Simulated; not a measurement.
Input and command of a calculation (plane waves; scalar-relativistic PAW potentials unless the input names others):

```yaml
crystal:
  lattice:
    - [3.4770929275, 0.0, 0.0]
    - [0.0, 3.4770929275, 0.0]
    - [0.0, 0.0, 25.9541858549]
  atoms:
    - { symbol: Li, position: [0.5, 0.5, 0.3275001592], spin: 2.0 }
    - { symbol: Li, position: [0.0, 0.0, 0.3944853644] }
    - { symbol: Li, position: [0.5, 0.5, 0.4620703244] }
    - { symbol: Li, position: [0.0, 0.0, 0.5288871128] }
    - { symbol: Li, position: [0.5, 0.5, 0.6124003733] }
    - { symbol: O, position: [0.5, 0.5, 0.6778114675] }
basis:
  ecutwfc: 500
kpoints:
  mp_grid: { grid: [8, 8, 1] }
hamiltonian:
  xc: r2scan
scf:
  occupations: { method: gaussian, width: 0.1 }
  max_iter: 50
output:
  forces: true
  eigenvalues: true
efield:
  axis: 3
  dipole_correction: true
```

```bash
dft run input.yaml --threads 1 --pin off --max-ram 3072MiB --backend cpu --events-out ev --progress --plain --runs-dir out
```

Will this input run?

The program refuses it, because of a moment without spin polarisation (crystal.atoms[0].spin: not typed → 2.0). Without that key it is accepted.

Abridged log:
```
Error: inconsistent input (magnetization.spin_polarized): false but per-atom `spin:`, `per_species`, `initial_magnetization`, `magnetic_field`, or `spin_locking` is set
```